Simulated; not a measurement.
# InSnTe2 (R-3m): a series of runs

The runs below take InSnTe2 through density of states, phonons, with PBEsol.

Program: an electronic-structure code. These are calculated values, not measurements. Logs are shortened: lines on timing, memory, paths and dates and some standing lists are left out, and cuts for length are marked.

## Step 1: The structure

It takes space group R-3m (No. 166, trigonal). The conventional cell has a = 4.465 Å, b = 4.465 Å, c = 21.685 Å, α = 90.00°, β = 90.00°, γ = 120.00°. Te (site symmetry 3m) has 3 In at 3.14 Å and 3 Sn at 3.16 Å as nearest neighbours. Sn (site symmetry -3m) has 6 Te at 3.16 Å as nearest neighbours. Around In (site symmetry -3m) lie 6 Te at 3.14 Å.

The cell comes from a database or a generator and needn't be the stable form of this composition.

## Step 2: Density of states, PBEsol

Contents of input.yaml:

```yaml
crystal:
  lattice:
    - [2.2324307581, 1.2888944991, 7.2283403841]
    - [-2.2324307581, 1.2888944991, 7.2283403841]
    - [0.0, -2.5777889983, 7.2283403841]
  atoms:
    - { symbol: Te, position: [0.25087721, 0.25087721, 0.25087721] }
    - { symbol: Te, position: [0.74912279, 0.74912279, 0.74912279] }
    - { symbol: Sn, position: [0.5, 0.5, 0.5] }
    - { symbol: In, position: [0.0, 0.0, 0.0] }
kpoints:
  mp_grid: { grid: [7, 7, 7] }
scf:
  occupations: { method: fermi_dirac, width: 0.05 }
hamiltonian:
  xc: pbesol
  pseudopotentials: { kind: all_electron, datasets: crystal }
output:
  forces: true
  stress: true
  eigenvalues: true
  dos: { projected: false, de: 0.1, e_range: [-14, 8] }
```

Potentials or basis: all-electron PAW datasets made for the crystal.

Started as:

```
$ dft run input.yaml --threads 2 --pin off --max-ram 8192MiB --backend cpu --events-out ev --progress --plain --runs-dir out
```

The log of the run:

```text
Warning: RAYON_NUM_THREADS=2 ignored (pool sized by the plan → 2); use --threads N
basis.fft_grid_basis auto: the FFT boxes are laid along the combinations [[1, 0, -1], [0, 1, -1], [0, 0, 1]] of the cell's own vectors, 4.465, 4.465 and 7.674 Å long. The dense box has 24×24×40 points. Along the cell's own vectors, as sized, it would have 40×40×40, 2.78 times as many. Of the 12 symmetry operations that the crystal satisfies within crystal.symmetry.tolerance (time reversal apart; of a slab, those that keep its plane) the dense box along the cell's own vectors carries 12, and the one as laid loses 8 of those. basis.fft_grid_basis: typed keeps the cell's own vectors: state it where this run's energies or levels are differenced outside the engine with another run's, or held beside a run that keeps those vectors.
hamiltonian.pseudopotentials.datasets: crystal makes datasets for this crystal and solves the spheres of its atoms anew in each pass: cutoff 240.0 eV, the density's 960.0 eV; for an error of 0.50 meV an atom under PBE, 2.0 meV for the cell; an energy difference from a run of another recipe may be off by several times the error for the cell, under r2SCAN by more, where some 0.1 meV an atom stays at smaller errors; In in spheres of 1.376 Å, 13 of its electrons in bands; Sn in spheres of 1.376 Å, 14 of its electrons in bands; Te in spheres of 1.376 Å, 6 of its electrons in bands, 10 on its site; only band paths and densities of states list, in semicore columns, the levels of the semicore shells that are solved separately: 4d of Te
Engine: dft, aarch64-unknown-linux-gnu
Pseudopotentials: kind: all_electron
Pseudopotential: Te, paw, valence charge 16, recommended cutoff 240 eV (normal), crystal/all_electron/pbesol/scalar/gaussian/Te, Koelling and Harmon's equation, gaussian nucleus
Pseudopotential: Sn, paw, valence charge 14, recommended cutoff 240 eV (normal), crystal/all_electron/pbesol/scalar/gaussian/Sn, Koelling and Harmon's equation, gaussian nucleus
Pseudopotential: In, paw, valence charge 13, recommended cutoff 240 eV (normal), crystal/all_electron/pbesol/scalar/gaussian/In, Koelling and Harmon's equation, gaussian nucleus
Functional definition: PBEsol
  exchange = pbesol_x
  correlation = pbesol_c
Crystal: 4 atoms, lattice volume = 124.792 Å³
Basis set: ecut = 240 eV, 1069 PW (Γ), FFT grids on a1−a3, a2−a3, a3, exchange–correlation on 48×48×80 points (8 copies of the dense FFT grid, shifted against one another)
Bands: 24, of which v1, the nominal top of the filled ones, is band 20 counted from 1 (19 counted from 0)
Symmetry: 12 space group operations
Space group: R-3m (ITA 166), of the structure as read, at distance tolerance 5.0e-5 Å
k-points: 44 of 343
Non-local potential: Te, projectors of the file, l = 0: 1, l = 1: 1
Non-local potential: Sn, projectors of the file, l = 0: 1, l = 1: 1, l = 2: 2
Non-local potential: In, projectors of the file, l = 0: 1, l = 1: 1, l = 2: 2
PAW form: soft (Blöchl's): semilocal exchange-correlation on the pseudo side does not see the compensation charge
PAW one-centre angular grid: Te, 110 points (default); XC on its mesh's 1857 points in the sphere
PAW one-centre angular grid: Sn, 590 points (default); XC on its mesh's 1863 points in the sphere
PAW one-centre angular grid: In, 590 points (default); XC on its mesh's 1869 points in the sphere
Initial density: superposition of atomic densities (neutral atoms: chi_scale 0, normalization atom)
Initial wavefunctions: pseudopotential atomic-orbital guess
Functional: x = pbesol(κ = 0.804, μ = 0.12345679012345678), c = pbesol(β = 0.046)
iter 1 solved again at ethr=1.31e-3 eV; its pass at ethr=1.00e-1 eV (dr2=5.10e-1 eV) is discarded
SCF iter   1: F=—  HF=-697601.673939 eV  |F-HF|=—  |Δ(HF+E_count)|=         —  Δρ=1.40e-2  dr2=4.70e-1  ethr=1.31e-3  ⟨swp⟩=5.7  Hψ=5806  notcnv=0
preconditioner: auto → Kerker (q_TF=auto, 2.248 Å⁻¹)  [metal: Δε(μ)=0.022 eV  Ē_g=10.514 eV  σ=0.050 eV  W_gap=0.11  n_scr=28 (ndim 8)  ℏωp=17.9 eV  f_vac=0.000  D(μ)=2.36/eV (n_scr^D=16)]
SCF iter   2: F=—  HF=-697601.581383 eV  |F-HF|=—  |Δ(HF+E_count)|=   9.26e-2  Δρ=8.52e-3  dr2=1.62e-1  ethr=1.20e-3  ⟨swp⟩=3.2  Hψ=2265  notcnv=0  defer=7
iter 3 solved again at ethr=2.39e-5 eV; its pass at ethr=4.15e-4 eV (dr2=9.31e-3 eV) is discarded
SCF iter   3: F=—  HF=-697601.540897 eV  |F-HF|=—  |Δ(HF+E_count)|=   4.05e-2  Δρ=2.41e-3  dr2=9.22e-3  ethr=2.39e-5  ⟨swp⟩=2.0  Hψ=4666  notcnv=0  defer=2
SCF iter   4: F=—  HF=-697601.539094 eV  |F-HF|=—  |Δ(HF+E_count)|=   1.80e-3  Δρ=1.09e-3  dr2=1.71e-3  ethr=2.36e-5  ⟨swp⟩=3.0  Hψ=2119  notcnv=0  defer=2
SCF iter   5: F=—  HF=-697601.539276 eV  |F-HF|=—  |Δ(HF+E_count)|=   1.82e-4  Δρ=1.76e-4  dr2=5.20e-5  ethr=4.39e-6  ⟨swp⟩=3.1  Hψ=2434  notcnv=0  defer=1
SCF iter   6: F=—  HF=-697601.539285 eV  |F-HF|=—  |Δ(HF+E_count)|=   9.76e-6  Δρ=8.94e-5  dr2=1.49e-5  ethr=1.33e-7  ⟨swp⟩=3.1  Hψ=2783  notcnv=0  defer=1
SCF iter   7: F=—  HF=-697601.539283 eV  |F-HF|=—  |Δ(HF+E_count)|=   2.23e-6  Δρ=3.20e-5  dr2=3.13e-6  ethr=3.82e-8  ⟨swp⟩=3.0  Hψ=2294  notcnv=0  defer=1
SCF iter   8: F=—  HF=-697601.539284 eV  |F-HF|=—  |Δ(HF+E_count)|=   8.51e-7  Δρ=1.31e-5  dr2=7.63e-7  ethr=8.03e-9  ⟨swp⟩=3.0  Hψ=2158  notcnv=0  defer=1
SCF iter   9: F=-697601.539284 eV  HF=-697601.539284 eV  |F-HF|=5.69e-8  |Δ(HF+E_count)|=   1.41e-7  Δρ=4.13e-6  dr2=6.27e-8  ethr=1.96e-9  ⟨swp⟩=3.0  Hψ=2165  notcnv=0  defer=1
SCF 1 converged in 9 iterations: F = -697601.539285 eV  dr2 = 6.27e-8
  Residual-converged pass: ⟨swp⟩=4.2  Hψ=2698  notcnv=0  max |occ|·‖R‖ = 6.6e-6 eV (tolerance 6.7e-6 eV)  dr2=5.96e-8  dr2_onsite=4.90e-8  max |Δocc| = 2.4e-9
SCF converged after 9 iterations
Free energy (F): -697601.539285 eV
Harris-Foulkes:  -697601.539285 eV  (|F-HF|=5.69e-8)
Internal energy: -697601.520755 eV  (E = F + TS)
E sigma→0 (E₀):  -697601.530020 eV
Entropy (-TS):   -0.018530 eV (-4.633 meV/atom)
Past the cutoff: the bands carry plane waves up to 1.75 times it, of which those up to 1.5 times it add -0.000245 eV an atom, each by itself; the spheres take 0.000457 eV an atom off the energy for waves past 1.75 times it
By the cutoff:   a pressure is off by up to 0.007 GPa (1.2 times the spheres' own share and the shells' term, over an atom's volume, and 0.004 GPa: a bound that held against runs at twice the plane waves)
Past the cutoffs: a stress includes 0.0012 GPa for waves and charges beyond them, in addition to the slope of what the spheres take
In the spheres:  the bands' charges fall short by 7.6e-7 e at most (sound up to 1e-3), those of shells solved beside the bands by 3.6e-7 e (sound up to 5e-4)
Fermi energy:    11.291371 eV
--- Per-component energies (eV) ---
  E_band       = -10.294923
  E_kinetic    = 345.902723
  E_local      = -4771.148669  (includes V_loc(G=0)·N_el)
  E_nonlocal   = 484.899518
  E_hartree    = 2246.570521
  E_xc         = -295.256432
  E_vxc        = -331.486845  (∫ρ·V_xc dr)
  E_paw        = -705323.166046  (= ΣΔE_a)
  E_vpaw       = -15616.301769  (= ΣTr[D̂ρ^β])
  E_ewald      = -5674.027171
  E_smearing   = -0.018530  (= −TS)
  E_closure    = 15384.704799  (closes the sum)
  Σ components = -697601.539285   (vs F -697601.539285, Δ=0.00e0)
  The terms above E_closure are by the made datasets' own strengths, without shells solved beside the bands.
--- Forces (eV/Å), atoms counted from 1 ---
  atom   1  Te     0.00000000     0.00000000    -0.02436272
  atom   2  Te     0.00000000    -0.00000000     0.02436272
  atom   3  Sn     0.00000000     0.00000000     0.00000000
  atom   4  In    -0.00000000     0.00000000     0.00000000
  max |Σ_I F_I| component: 3.47e-18 eV/Å
--- Stress (GPa, compression-positive) ---
       -1.449944       0.000000       0.000000
        0.000000      -1.449944       0.000000
        0.000000       0.000000      -1.732800
  P = ⅓ Tr σ = -1.5442 GPa (-15.442 kbar)
  It holds what live shells' own plane waves past their cutoff add
--- Band table (eV; the first three rows and the last of 44) ---
  k-point 0: bands = ["-10.1091", "-10.1091", "-10.1006", "-10.0973", "-10.0973", "-3.0503", "-3.0503", "-3.0190", "-3.0069", "-3.0069", "-0.9491", "0.2214", "4.0004", "8.0189", "9.7242", "9.7242", "9.7986", "10.0129", "10.0129", "12.0410", "12.5843"]
  k-point 1: bands = ["-10.1107", "-10.1084", "-10.0998", "-10.0976", "-10.0966", "-3.0649", "-3.0478", "-3.0160", "-3.0086", "-3.0049", "-0.8006", "0.3099", "4.1568", "7.1252", "8.7158", "9.5019", "9.6873", "9.7149", "10.7026", "11.1996", "13.0593"]
  k-point 2: bands = ["-10.1145", "-10.1075", "-10.0997", "-10.0963", "-10.0942", "-3.0981", "-3.0444", "-3.0159", "-3.0050", "-2.9983", "-0.3845", "0.4916", "4.3932", "6.1437", "7.2512", "9.0506", "9.2839", "9.3690", "10.1714", "11.1713", "13.3389"]
  k-point 43: bands = ["-10.1107", "-10.1084", "-10.0998", "-10.0976", "-10.0966", "-3.0657", "-3.0478", "-3.0157", "-3.0087", "-3.0049", "-0.4208", "-0.2548", "4.9741", "6.3670", "8.6997", "9.1643", "9.3396", "10.1919", "10.9241", "12.0711", "12.8072"]
```

dos.tsv:

```text
# E-E_F[eV]	g_bin_mean(E)[states/eV]	N(E)	semicore_g_bin_mean(E)[states/eV]	semicore_N(E)
# format = dft-dos/2
# fermi_ev = 11.291371
# fermi_mp_grid = 7 7 7
# fermi_mp_shift = 0 0 0
[... 4 lines left out ...]
-14.000000	0.000000e0	2.000000e1	0.000000e0	2.000000e1
-13.900000	0.000000e0	2.000000e1	0.000000e0	2.000000e1
-13.800000	0.000000e0	2.000000e1	0.000000e0	2.000000e1
-13.700000	0.000000e0	2.000000e1	0.000000e0	2.000000e1
-13.600000	0.000000e0	2.000000e1	0.000000e0	2.000000e1
-13.500000	0.000000e0	2.000000e1	0.000000e0	2.000000e1
[... 213 lines left out ...]
7.900000	0.000000e0	4.800000e1	0.000000e0	2.000000e1
8.000000	0.000000e0	4.800000e1	0.000000e0	2.000000e1
```

Wall time 12 s (2 threads of Arm Neoverse V1, shared host); peak memory 0.83 GiB.

Results:

```
Free energy            : -697601.5393 eV
Pressure               : -1.5 GPa
Largest force          : 0.024 eV/Å
Band gap on the k mesh : none (metal or under the smearing width)
```

Forces in eV/Å, atoms in the order of the input:
```
Te   0.000  0.000 -0.024
Te   0.000  0.000  0.024
Sn   0.000  0.000  0.000
In   0.000  0.000  0.000
```

States per cell in windows of 1 eV (zero at the Fermi level; states under -8 eV left out):
| from (eV) | total |
| --- | --- |
| -8.0 | 0.97 |
| -7.0 | 1.03 |
| -6.0 | 1.60 |
| -5.0 | 1.07 |
| -4.0 | 2.14 |
| -3.0 | 3.36 |
| -2.0 | 2.91 |
| -1.0 | 1.74 |
| 0.0 | 1.19 |
| 1.0 | 1.85 |
| 2.0 | 2.69 |
| 3.0 | 2.55 |
| 4.0 | 0.91 |
| 5.0 | 0.00 |
| 6.0 | 0.00 |
| 7.0 | 0.00 |

Caveat: the program warned that the printed levels may be off, so bands, gaps and densities of states are rough. Spin-orbit coupling is left out, which matters for the levels of Te.

[end of part 1 of 2]
